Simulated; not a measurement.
## Orbital character of the bands of C

```xyz
2
Lattice="2.1273 -1.2283 0.0000 2.1273 1.2283 0.0000 -1.3791 0.0000 3.5028" Properties=species:S:1:pos:R:3 pbc="T T T"
C     3.5455    0.0000    0.0003
C    -0.6699    0.0000    3.5025
```

Atoms are numbered in the order listed.

The cell is the one relaxed in the Materials Project (mp-169), not relaxed further here; entries there can be hypothetical.

Theory: DFT, r2SCAN, all-electron LAPW, scalar-relativistic.

The runs use a Γ-centred 16×16×9 k mesh, Fermi–Dirac smearing of 0.03 eV, basis error target 0.25 meV/atom, no spin polarisation.

Weights are projections on a minimal set of Löwdin-orthogonalised atomic shells, summed over atoms of an element; the rest lies outside that basis, and weights on diffuse cation s shells are inflated where empty shells are missing from it. Energies are in eV from the valence-band top.

Points: Γ (0.000, 0.000, 0.000), D (-0.694, -0.306, 0.500).

| state | character |
| --- | --- |
| Γ, -6.99 eV | C 2p 99 % |
| Γ, -2.95 eV (×2) | ? |
| D, -13.96 eV | ? |
| D, -12.63 eV | ? |
| D, -10.63 eV | ? |
| D, -1.00 eV | C 2p 99 % |

Task: What belongs in the row "D, -10.63 eV", column "character"?

Result: C 2p 96 %.

Task: Fill in "character" for the row "Γ, -2.95 eV (×2)".

Result: C 2p 100 %.

Task: Fill in "character" for the row "D, -12.63 eV".

Result: C 2p 56 %, C 2s 43 %.

Task: Give the missing entry: row "D, -13.96 eV", column "character".

Result: C 2s 50 %, C 2p 50 %.

Cost: the run behind this (2 atoms in its input) needed 61 s of wall time on one thread (processor not recorded). The program was a development build.
